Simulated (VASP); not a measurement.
# LiBr (Fm-3m) in VASP: dielectric tensor with PBE

Aim: the dielectric tensor of LiBr with PBE.

Everything below comes from runs of VASP 6.6.1. Logs are shortened: lines on timing, memory, paths and dates and some standing lists are left out, and cuts for length are marked.

## Step 1: Starting point

The structure is cubic, space group Fm-3m (No. 225). The conventional cell has a = 5.511 Å, b = 5.511 Å, c = 5.511 Å, α = 90.00°, β = 90.00°, γ = 90.00°. Li (site symmetry m-3m) is surrounded by 6 Br at 2.76 Å. Around Br (site symmetry m-3m) lie 6 Li at 2.76 Å.

## Step 2: Dielectric tensor, PBE

INCAR reads:

```
SYSTEM = LiBr
PREC = Accurate
ENCUT = 520
EDIFF = 1E-8
ISMEAR = 0
SIGMA = 0.01
LREAL = .False.
LASPH = .True.
NELM = 80
ALGO = Normal
ISIF = 2
LWAVE = .False.
LCHARG = .False.
GGA = PE
LEPSILON = .True.
```

KPOINTS reads:

```
regular mesh
0
Gamma
  6 6 6
  0 0 0
```

POSCAR reads:

```
LiBr
1.0
    0.0000000000      2.7556115910      2.7556115910
    2.7556115910      0.0000000000      2.7556115910
    2.7556115910      2.7556115910      0.0000000000
Li Br
1 1
Direct
    0.0000000000      0.0000000000      0.0000000000
    0.5000000000      0.5000000000      0.5000000000
```

Potentials or basis: VASP PAW PBE potentials, release 64 (Li_sv, Br).

Command:

```bash
> cat potpaw_PBE.64/Li_sv/POTCAR potpaw_PBE.64/Br/POTCAR > POTCAR
> mpirun -np 1 vasp_std > vasp.out
```

OUTCAR:

```text
SYSTEM = LiBr
   PREC = Accurate
   ENCUT = 520
   EDIFF = 1E-8
   ISMEAR = 0
   LREAL = .False.
   LASPH = .True.
   NELM = 80
   ISIF = 2
   GGA = PE
   LEPSILON = .True.

 ion  position               nearest neighbor table
   1  0.000  0.000  0.000-
   2  0.500  0.500  0.500-

  LATTYP: Found a face centered cubic cell.
 ALAT       =     5.5112231820

  Lattice vectors:

 A1 = (   0.0000000000,   2.7556115910,   2.7556115910)
 A2 = (   2.7556115910,   0.0000000000,   2.7556115910)
 A3 = (   2.7556115910,   2.7556115910,   0.0000000000)

Analysis of symmetry for initial positions (statically):
=====================================================================
 Subroutine PRICEL returns:
 Original cell was already a primitive cell.

 Routine SETGRP: Setting up the symmetry group for a
 face centered cubic supercell.

 Subroutine GETGRP returns: Found 48 space group operations
 (whereof 48 operations were pure point group operations)
 out of a pool of 48 trial point group operations.

The static configuration has the point symmetry O_h .

Analysis of symmetry for dynamics (positions and initial velocities):
=====================================================================
 Subroutine PRICEL returns:
 Original cell was already a primitive cell.

 Routine SETGRP: Setting up the symmetry group for a
 face centered cubic supercell.

 Subroutine GETGRP returns: Found 48 space group operations
 (whereof 48 operations were pure point group operations)
 out of a pool of 48 trial point group operations.

The dynamic configuration has the point symmetry O_h .

 Subroutine INISYM returns: Found 48 space group operations
 (whereof 48 operations are pure point group operations),
 and found     1 'primitive' translations

----------------------------------------------------------------------------------------
[... 337 lines left out ...]
  volume of cell :       41.85
      direct lattice vectors                 reciprocal lattice vectors
     0.000000000  2.755611591  2.755611591    -0.181447923  0.181447923  0.181447923
     2.755611591  0.000000000  2.755611591     0.181447923 -0.181447923  0.181447923
     2.755611591  2.755611591  0.000000000     0.181447923  0.181447923 -0.181447923

 POSITION                                       TOTAL-FORCE (eV/Angst)
 -----------------------------------------------------------------------------------
      0.00000      0.00000      0.00000        -0.000000      0.000000     -0.000000
      2.75561      2.75561      2.75561         0.000000     -0.000000      0.000000
 -----------------------------------------------------------------------------------
    total drift:                               -0.000000     -0.000000      0.000000

  FREE ENERGIE OF THE ION-ELECTRON SYSTEM (eV)
  ---------------------------------------------------
  free  energy   TOTEN  =        -6.6441611427 eV

  energy  without entropy=       -6.6441611427  energy(sigma->0) =       -6.64416114

 HEAD OF MICROSCOPIC STATIC DIELECTRIC TENSOR (INDEPENDENT PARTICLE, excluding Hartree and local field effects)
 ------------------------------------------------------
           3.740649    -0.000000    -0.000000
          -0.000000     3.740649    -0.000000
          -0.000000    -0.000000     3.740649
 ------------------------------------------------------

 Free energy of the ion-electron system (eV)
  ---------------------------------------------------
  ---------------------------------------------------
  free energy    TOTEN  =        -0.32214884 eV

  energy without entropy =       -0.32214884

------------------------ aborting loop because EDIFF is reached ----------------------------------------

--------------------------------------- Ionic step        2  -------------------------------------------

------------------------ aborting loop because EDIFF is reached ----------------------------------------

--------------------------------------- Ionic step        3  -------------------------------------------

 Free energy of the ion-electron system (eV)
  ---------------------------------------------------
  ---------------------------------------------------
  free energy    TOTEN  =        -0.32214867 eV

  energy without entropy =       -0.32214867

------------------------ aborting loop because EDIFF is reached ----------------------------------------

 PIEZOELECTRIC TENSOR FIELD DIRECTION 3  (e Angst)
 -----------------------------------------------------------------------------
    -0.00029  0.00000 -0.00000           (  0.00000  0.00000  0.00000)
     0.00000 -0.00029  0.00000           (  0.00000  0.00000  0.00000)
     0.00000  0.00000 -0.00031           (  0.00000  0.00000  0.00000)

 PIEZOELECTRIC TENSOR FIELD DIRECTION 3  (C/m^2)
 -----------------------------------------------------------------------------
    -0.00011  0.00000 -0.00000
     0.00000 -0.00011  0.00000
     0.00000  0.00000 -0.00012

 MACROSCOPIC STATIC DIELECTRIC TENSOR (including local field effects in DFT)
 ------------------------------------------------------
           3.433709     0.000000     0.000000
           0.000000     3.433709    -0.000000
          -0.000000    -0.000000     3.433709
 ------------------------------------------------------

 PIEZOELECTRIC TENSOR (including local field effects)  for field in x, y, z        (e  Angst)
          XX          YY          ZZ          XY          YZ          ZX
  --------------------------------------------------------------------------------
  x     0.00000     0.00000     0.00000     0.00000     0.00000     0.00000
  y     0.00000     0.00000     0.00000     0.00000     0.00000     0.00000
  z     0.00000     0.00000     0.00000     0.00000     0.00000     0.00000

 PIEZOELECTRIC TENSOR (including local field effects)  for field in x, y, z        (C/m^2)
          XX          YY          ZZ          XY          YZ          ZX
  --------------------------------------------------------------------------------
  x     0.00000     0.00000     0.00000     0.00000     0.00000     0.00000
  y     0.00000     0.00000     0.00000     0.00000     0.00000     0.00000
  z     0.00000     0.00000     0.00000     0.00000     0.00000     0.00000

 BORN EFFECTIVE CHARGES (including local field effects) (in |e|, cummulative output)
 ---------------------------------------------------------------------------------
 ion    1
    1     1.24599    -0.00000     0.00000
    2     0.00000     1.24599     0.00000
    3     0.00000     0.00000     1.24599
 ion    2
    1    -1.24599     0.00000     0.00000
    2    -0.00000    -1.24599     0.00000
    3     0.00000     0.00000    -1.24599
```

Wall time 88 s (1 thread of Intel Xeon 6975P-C (Granite Rapids), shared host); peak memory 0.18 GiB.

Results:

```yaml
Band_gap_on_the_k_mesh: 4.92 eV, direct
Electronic_dielectric_tensor_diagonal: 3.43
Born_charges_mean_of_the_diagonal: Li +1.25; Br -1.25 e
```

Levels at points of the mesh, in eV from the valence-band top:
| k point | band 2 | band 3 | band 4 | band 5 | band 6 | band 7 | band 8 | band 9 |
| --- | --- | --- | --- | --- | --- | --- | --- | --- |
| (0.00, 0.00, 0.00) | -13.41 | 0.00 | 0.00 | 0.00 | 4.92 | 10.50 | 10.50 | 10.50 |
| (0.50, 0.00, 0.00) | -12.95 | -2.85 | -0.26 | -0.26 | 5.62 | 8.10 | 8.10 | 11.71 |
| (0.50, 0.50, 0.00) | -12.76 | -2.85 | -1.13 | -1.13 | 6.25 | 7.12 | 11.58 | 12.40 |

Electronic dielectric tensor:
```
3.43 0.00 0.00
0.00 3.43 0.00
0.00 0.00 3.43
```

Born effective charge tensors (e):
atom 1, Li
```
1.25 0.00 0.00
0.00 1.25 0.00
0.00 0.00 1.25
```
atom 2, Br
```
-1.25  0.00  0.00
 0.00 -1.25  0.00
 0.00  0.00 -1.25
```
